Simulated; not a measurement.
Mg₃ZnO₄: consecutive steps of a trajectory

All numbers below come from an electronic-structure code, DFT PBEsol, scalar-relativistic, plane waves, PAW. The runs took a 420 eV cutoff, a shifted (0.5, 0.5, 0.5 steps) 2×2×2 mesh and Fermi–Dirac smearing (0.22 eV). The mesh is coarse. No spin polarisation.

16 atoms, starting at 1.10 times the perfect crystal's volume (space group Pm-3m, the cell as given, not relaxed at this level); constant energy, velocities drawn at 2600 K, fixed cell; 109 steps of 2 fs. The run is short and not equilibrated.

Positions in Å, velocities in 0.01 Å/fs, forces in eV/Å; dE is the potential energy from the first frame shown.

```xyz
16
Lattice="-4.4182 4.4182 0.0000 0.0000 4.4182 -4.4182 -4.4182 0.0000 -4.4182" Properties=species:S:1:pos:R:3:v100:R:3:forces:R:3 pbc="T T T" time_fs=72.00 dE_eV=0.0000 T_K=1498
Mg    0.1056    2.0964   -2.2470   -0.7496    0.1552    0.6075   -0.2985    1.0967    0.0524
Mg   -4.7149    2.1251   -2.1938   -0.6648   -0.0607   -1.1406    1.6755    0.1168   -0.0375
Mg   -2.0800    4.2751   -2.3612   -0.4158    1.3156    0.5091   -0.0927   -0.3828    1.1919
Mg   -2.2054    0.1977   -2.3335   -0.8489   -0.2041    0.8467   -0.8770   -0.9292    1.0649
Mg   -2.1739    1.9719   -0.0500    0.3925    0.7516    0.4205    0.7820    0.7691   -0.3900
Mg   -2.4172    2.2267   -4.4812    0.0811   -0.7275   -0.4033    0.0702   -0.6917    0.2408
Zn   -4.4750    4.7778   -4.1393   -0.1208   -0.2442   -0.3921   -0.3238   -2.2696   -1.0815
Zn    0.0125   -0.0770   -0.0851   -0.0276    0.2899   -0.0409    0.3660    0.3709    0.5008
O    -2.1872    4.1991   -4.3470   -0.1082    1.0926   -0.3156   -0.2388    1.0624   -0.9896
O    -6.4704    4.5566   -4.2200    2.0922   -0.7987    0.5209    0.2243   -0.6217   -1.6835
O    -6.6829    6.3529   -6.6262   -1.0164    0.5554   -0.0635    0.7033    0.7227   -0.5533
O    -2.1609    2.1335   -2.2049    0.2036    0.2864    1.8583    0.1469    1.0629    0.1077
O    -4.4023    4.3766   -2.1608    0.4789   -2.0890   -0.5251   -0.2486   -0.9995   -0.3836
O    -4.3868    4.5051   -6.7929    1.4566   -0.5556   -0.5015   -0.0378   -0.4084    0.0902
O    -4.1766    6.6122   -4.4086   -0.2278   -0.7733   -0.8122   -0.5005    0.9003   -0.3399
O    -4.3472    2.0047   -4.7517    1.0781    0.2266    0.3323   -1.3504    0.2012    2.2100
16
Lattice="-4.4182 4.4182 0.0000 0.0000 4.4182 -4.4182 -4.4182 0.0000 -4.4182" Properties=species:S:1:pos:R:3:v100:R:3:forces:R:3 pbc="T T T" time_fs=74.00 dE_eV=-0.1133 T_K=1556
Mg    0.0904    2.1004   -2.2348   -0.7758    0.2389    0.6028   -0.3622    1.0115   -0.1700
Mg   -4.7268    2.1240   -2.2166   -0.5253   -0.0476   -1.1377    1.8394    0.2136    0.1117
Mg   -2.0884    4.3011   -2.3500   -0.4250    1.2734    0.5964   -0.1402   -0.6797    1.0087
Mg   -2.2231    0.1929   -2.3157   -0.9134   -0.2730    0.9273   -0.7479   -0.8072    0.9652
Mg   -2.1654    1.9875   -0.0419    0.4442    0.8121    0.3856    0.5226    0.7569   -0.4907
Mg   -2.4155    2.2116   -4.4891    0.0975   -0.7699   -0.3789    0.3432   -0.3777    0.3735
Zn   -4.4775    4.7722   -4.1475   -0.1262   -0.3102   -0.4218   -0.0400   -2.2015   -0.9340
Zn    0.0121   -0.0711   -0.0858   -0.0180    0.2981   -0.0275    0.2801    0.1824    0.4061
O    -2.1897    4.2222   -4.3545   -0.1328    1.2036   -0.4268   -0.1689    0.7780   -0.8541
O    -6.4283    4.5399   -4.2116    2.0962   -0.8693    0.3219   -0.1577   -0.5486   -1.6167
O    -6.7023    6.3649   -6.6281   -0.9203    0.6352   -0.1288    0.8897    0.6014   -0.5290
O    -2.1566    2.1405   -2.1676    0.2297    0.4063    1.8561    0.2862    0.9252   -0.1432
O    -4.3930    4.3336   -2.1718    0.4502   -2.1921   -0.5580   -0.2260   -0.7104   -0.1626
O    -4.3577    4.4935   -6.8028    1.4349   -0.5985   -0.4931   -0.3219   -0.3030    0.0490
O    -4.1818    6.5979   -4.4253   -0.2889   -0.6533   -0.8465   -0.5123    1.0886   -0.2294
O    -4.3273    2.0095   -4.7424    0.9072    0.2430    0.5992   -1.4840    0.0706    2.2155
16
Lattice="-4.4182 4.4182 0.0000 0.0000 4.4182 -4.4182 -4.4182 0.0000 -4.4182" Properties=species:S:1:pos:R:3:v100:R:3:forces:R:3 pbc="T T T" time_fs=76.00 dE_eV=-0.1779 T_K=1590
Mg    0.0746    2.1059   -2.2229   -0.8062    0.3166    0.5829   -0.4044    0.9447   -0.3322
Mg   -4.7359    2.1232   -2.2393   -0.3738   -0.0272   -1.1233    1.9759    0.2990    0.2512
Mg   -2.0970    4.3261   -2.3373   -0.4385    1.2086    0.6688   -0.1999   -0.9540    0.8152
Mg   -2.2420    0.1868   -2.2964   -0.9653   -0.3320    0.9985   -0.5615   -0.6787    0.8273
Mg   -2.1561    2.0044   -0.0346    0.4753    0.8717    0.3438    0.2609    0.7425   -0.5600
Mg   -2.4133    2.1959   -4.4964    0.1354   -0.7889   -0.3451    0.6123   -0.0992    0.4773
Zn   -4.4800    4.7654   -4.1562   -0.1219   -0.3734   -0.4472    0.3346   -2.0840   -0.7851
Zn    0.0118   -0.0651   -0.0862   -0.0111    0.3007   -0.0170    0.1864   -0.0066    0.3065
O    -2.1925    4.2472   -4.3640   -0.1490    1.2820   -0.5209   -0.0994    0.5215   -0.7058
O    -6.3866    4.5219   -4.2071    2.0480   -0.9314    0.1343   -0.6405   -0.4820   -1.4935
O    -6.7197    6.3783   -6.6313   -0.8045    0.7005   -0.1899    1.0308    0.4808   -0.4838
O    -2.1517    2.1497   -2.1307    0.2724    0.5076    1.8230    0.4215    0.7544   -0.4056
O    -4.3842    4.2889   -2.1831    0.4248   -2.2593   -0.5650   -0.1952   -0.4033    0.0475
O    -4.3294    4.4811   -6.8126    1.3790   -0.6293   -0.4892   -0.6045   -0.2064    0.0155
O    -4.1882    6.5861   -4.4425   -0.3515   -0.5139   -0.8676   -0.5255    1.2228   -0.1203
O    -4.3109    2.0144   -4.7278    0.7217    0.2441    0.8622   -1.5915   -0.0516    2.1458
16
Lattice="-4.4182 4.4182 0.0000 0.0000 4.4182 -4.4182 -4.4182 0.0000 -4.4182" Properties=species:S:1:pos:R:3:v100:R:3:forces:R:3 pbc="T T T" time_fs=78.00 dE_eV=-0.1892 T_K=1596
Mg    0.0582    2.1130   -2.2115   -0.8389    0.3897    0.5525   -0.4175    0.8972   -0.4320
Mg   -4.7418    2.1229   -2.2615   -0.2129   -0.0010   -1.0984    2.0782    0.3608    0.3771
Mg   -2.1059    4.3495   -2.3233   -0.4570    1.1232    0.7259   -0.2645   -1.1980    0.6221
Mg   -2.2617    0.1796   -2.2758   -1.0001   -0.3809    1.0582   -0.3144   -0.5525    0.6768
Mg   -2.1464    2.0224   -0.0281    0.4861    0.9299    0.2981    0.0091    0.7249   -0.5924
Mg   -2.4101    2.1801   -4.5029    0.1937   -0.7874   -0.3044    0.8563    0.1370    0.5494
Zn   -4.4824    4.7573   -4.1654   -0.1051   -0.4324   -0.4682    0.7987   -1.9139   -0.6385
Zn    0.0116   -0.0590   -0.0865   -0.0071    0.2978   -0.0094    0.0892   -0.1921    0.2072
O    -2.1956    4.2735   -4.3753   -0.1572    1.3312   -0.5968   -0.0358    0.2948   -0.5525
O    -6.3464    4.5027   -4.2062    1.9360   -0.9862   -0.0367   -1.2166   -0.4264   -1.3426
O    -6.7345    6.3929   -6.6357   -0.6747    0.7512   -0.2442    1.1210    0.3606   -0.4168
O    -2.1458    2.1608   -2.0947    0.3308    0.5874    1.7576    0.5462    0.5685   -0.6786
O    -4.3760    4.2432   -2.1944    0.4037   -2.2882   -0.5480   -0.1559   -0.0762    0.2344
O    -4.3025    4.4683   -6.8223    1.2888   -0.6490   -0.4888   -0.8911   -0.1215   -0.0090
O    -4.1958    6.5773   -4.4600   -0.4160   -0.3621   -0.8756   -0.5452    1.2954   -0.0120
O    -4.2984    2.0192   -4.7079    0.5258    0.2315    1.1126   -1.6577   -0.1586    2.0074
16
Lattice="-4.4182 4.4182 0.0000 0.0000 4.4182 -4.4182 -4.4182 0.0000 -4.4182" Properties=species:S:1:pos:R:3:v100:R:3:forces:R:3 pbc="T T T" time_fs=80.00 dE_eV=-0.1486 T_K=1575
Mg    0.0411    2.1215   -2.2008   -0.8712    0.4597    0.5165   -0.3965    0.8671   -0.4766
Mg   -4.7444    2.1232   -2.2832   -0.0454    0.0286   -1.0641    2.1397    0.3854    0.4864
Mg   -2.1152    4.3710   -2.3083   -0.4804    1.0198    0.7679   -0.3265   -1.4053    0.4373
Mg   -2.2820    0.1716   -2.2541   -1.0130   -0.4201    1.1063   -0.0113   -0.4349    0.5366
Mg   -2.1366    2.0416   -0.0227    0.4776    0.9866    0.2514   -0.2228    0.7029   -0.5837
Mg   -2.4055    2.1645   -4.5086    0.2695   -0.7689   -0.2592    1.0532    0.3297    0.5898
Zn   -4.4842    4.7481   -4.1749   -0.0737   -0.4857   -0.4850    1.3330   -1.6942   -0.4976
Zn    0.0115   -0.0531   -0.0866   -0.0059    0.2895   -0.0047   -0.0077   -0.3700    0.1129
O    -2.1988    4.3005   -4.3879   -0.1584    1.3548   -0.6542    0.0161    0.0958   -0.4005
O    -6.3092    4.4824   -4.2086    1.7507   -1.0350   -0.1895   -1.8560   -0.3826   -1.1905
O    -6.7467    6.4084   -6.6411   -0.5372    0.7875   -0.2891    1.1588    0.2404   -0.3281
O    -2.1385    2.1732   -2.0604    0.4031    0.6447    1.6589    0.6528    0.3823   -0.9596
O    -4.3681    4.1974   -2.2050    0.3877   -2.2762   -0.5103   -0.1078    0.2755    0.3893
O    -4.2778    4.4552   -6.8321    1.1637   -0.6594   -0.4908   -1.1844   -0.0500   -0.0240
O    -4.2048    6.5716   -4.4775   -0.4836   -0.2053   -0.8705   -0.5750    1.3035    0.0958
O    -4.2899    2.0237   -4.6833    0.3253    0.2071    1.3430   -1.6658   -0.2457    1.8124
16
Lattice="-4.4182 4.4182 0.0000 0.0000 4.4182 -4.4182 -4.4182 0.0000 -4.4182" Properties=species:S:1:pos:R:3:v100:R:3:forces:R:3 pbc="T T T" time_fs=82.00 dE_eV=-0.0653 T_K=1532
Mg    0.0233    2.1314   -2.1908   -0.9004    0.5279    0.4785   -0.3387    0.8508   -0.4794
Mg   -4.7436    2.1241   -2.3041    0.1250    0.0582   -1.0218    2.1540    0.3595    0.5785
Mg   -2.1251    4.3903   -2.2926   -0.5085    0.9017    0.7958   -0.3794   -1.5703    0.2658
Mg   -2.3022    0.1628   -2.2315   -1.0003   -0.4505    1.1443    0.3334   -0.3303    0.4204
Mg   -2.1273    2.0619   -0.0181    0.4517    1.0413    0.2071   -0.4281    0.6749   -0.5326
Mg   -2.3993    2.1493   -4.5133    0.3584   -0.7366   -0.2119    1.1861    0.4818    0.6012
Zn   -4.4853    4.7379   -4.1848   -0.0261   -0.5319   -0.4977    1.8930   -1.4366   -0.3640
Zn    0.0114   -0.0475   -0.0867   -0.0075    0.2761   -0.0026   -0.1006   -0.5357    0.0271
O    -2.2020    4.3277   -4.4015   -0.1543    1.3557   -0.6937    0.0516   -0.0794   -0.2535
O    -6.2764    4.4613   -4.2138    1.4879   -1.0789   -0.3249   -2.5021   -0.3457   -1.0558
O    -6.7560    6.4244   -6.6473   -0.3982    0.8092   -0.3221    1.1473    0.1203   -0.2198
O    -2.1296    2.1866   -2.0283    0.4867    0.6802    1.5260    0.7333    0.2061   -1.2435
O    -4.3605    4.1522   -2.2148    0.3782   -2.2199   -0.4563   -0.0510    0.6582    0.5070
O    -4.2560    4.4419   -6.8420    1.0029   -0.6619   -0.4940   -1.4810    0.0078   -0.0291
O    -4.2152    6.5691   -4.4948   -0.5554   -0.0514   -0.8525   -0.6159    1.2490    0.2026
O    -4.2854    2.0275   -4.6542    0.1283    0.1736    1.5473   -1.6019   -0.3103    1.5751
16
Lattice="-4.4182 4.4182 0.0000 0.0000 4.4182 -4.4182 -4.4182 0.0000 -4.4182" Properties=species:S:1:pos:R:3:v100:R:3:forces:R:3 pbc="T T T" time_fs=84.00 dE_eV=0.0444 T_K=1476
Mg    0.0050    2.1426   -2.1816   -0.9235    0.5952    0.4414   -0.2437    0.8431   -0.4568
Mg   -4.7394    2.1255   -2.3241    0.2945    0.0832   -0.9728    2.1163    0.2722    0.6548
Mg   -2.1356    4.4071   -2.2765   -0.5401    0.7723    0.8108   -0.4180   -1.6900    0.1103
Mg   -2.3220    0.1536   -2.2083   -0.9594   -0.4732    1.1742    0.6957   -0.2413    0.3307
Mg   -2.1186    2.0832   -0.0144    0.4108    1.0935    0.1684   -0.6036    0.6391   -0.4415
Mg   -2.3912    2.1350   -4.5170    0.4550   -0.6938   -0.1646    1.2471    0.5975    0.5895
Zn   -4.4853    4.7268   -4.1948    0.0374   -0.5702   -0.5066    2.4089   -1.1606   -0.2384
Zn    0.0112   -0.0421   -0.0867   -0.0117    0.2581   -0.0030   -0.1867   -0.6848   -0.0480
O    -2.2050    4.3547   -4.4157   -0.1471    1.3368   -0.7158    0.0673   -0.2345   -0.1133
O    -6.2496    4.4393   -4.2216    1.1516   -1.1181   -0.4457   -3.0743   -0.3031   -0.9466
O    -6.7626    6.4407   -6.6540   -0.2630    0.8166   -0.3412    1.0930    0.0010   -0.0957
O    -2.1190    2.2004   -1.9993    0.5779    0.6954    1.3592    0.7794    0.0457   -1.5224
O    -4.3530    4.1086   -2.2233    0.3759   -2.1153   -0.3903    0.0137    1.0764    0.5863
O    -4.2377    4.4287   -6.8519    0.8070   -0.6583   -0.4971   -1.7682    0.0533   -0.0230
O    -4.2270    6.5696   -4.5116   -0.6327    0.0926   -0.8218   -0.6663    1.1382    0.3068
O    -4.2848    2.0306   -4.6214   -0.0564    0.1336    1.7211   -1.4605   -0.3521    1.3073
```

Question: What is the next frame?

Answer:
```xyz
16
Lattice="-4.4182 4.4182 0.0000 0.0000 4.4182 -4.4182 -4.4182 0.0000 -4.4182" Properties=species:S:1:pos:R:3:v100:R:3:forces:R:3 pbc="T T T" time_fs=86.00 dE_eV=0.1592 T_K=1418
Mg   -0.0136    2.1552   -2.1732   -0.9376    0.6619    0.4064   -0.1121    0.8387   -0.4245
Mg   -4.7318    2.1274   -2.3430    0.4589    0.0988   -0.9182    2.0239    0.1186    0.7206
Mg   -2.1467    4.4212   -2.2601   -0.5741    0.6352    0.8140   -0.4385   -1.7634   -0.0282
Mg   -2.3406    0.1439   -2.1846   -0.8904   -0.4895    1.1976    1.0434   -0.1699    0.2587
Mg   -2.1108    2.1056   -0.0114    0.3571    1.1424    0.1383   -0.7492    0.5929   -0.3182
Mg   -2.3811    2.1216   -4.5199    0.5537   -0.6430   -0.1189    1.2394    0.6822    0.5622
Zn   -4.4838    4.7150   -4.2050    0.1143   -0.6005   -0.5119    2.7979   -0.8912   -0.1206
Zn    0.0109   -0.0371   -0.0868   -0.0184    0.2360   -0.0053   -0.2638   -0.8134   -0.1111
O    -2.2079    4.3812   -4.4301   -0.1393    1.3002   -0.7214    0.0619   -0.3722    0.0206
O    -6.2303    4.4165   -4.2316    0.7562   -1.1506   -0.5548   -3.4825   -0.2363   -0.8627
O    -6.7665    6.4571   -6.6609   -0.1365    0.8096   -0.3446    1.0046   -0.1157    0.0393
O    -2.1065    2.2144   -1.9740    0.6721    0.6923    1.1597    0.7826   -0.0971   -1.7846
O    -4.3454    4.0676   -2.2304    0.3818   -1.9581   -0.3170    0.0843    1.5299    0.6296
O    -4.2237    4.4156   -6.8619    0.5783   -0.6497   -0.4987   -2.0229    0.0891   -0.0025
O    -4.2405    6.5728   -4.5276   -0.7165    0.2203   -0.7788   -0.7225    0.9801    0.4060
O    -4.2877    2.0328   -4.5854   -0.2197    0.0899    1.8612   -1.2466   -0.3722    1.0157
```

Wall times with 16 atoms in the input: PBEsol single point, 0.98 s; PBEsol dynamics run, 93 s. They ran on 4 threads (processor not recorded). Launch command: `dft run input.yaml --threads 4 --pin off --max-ram 5120MiB --backend cpu --events-out ev --progress --plain --runs-dir out`. Each time covers all that its run computed. The program was a development build.
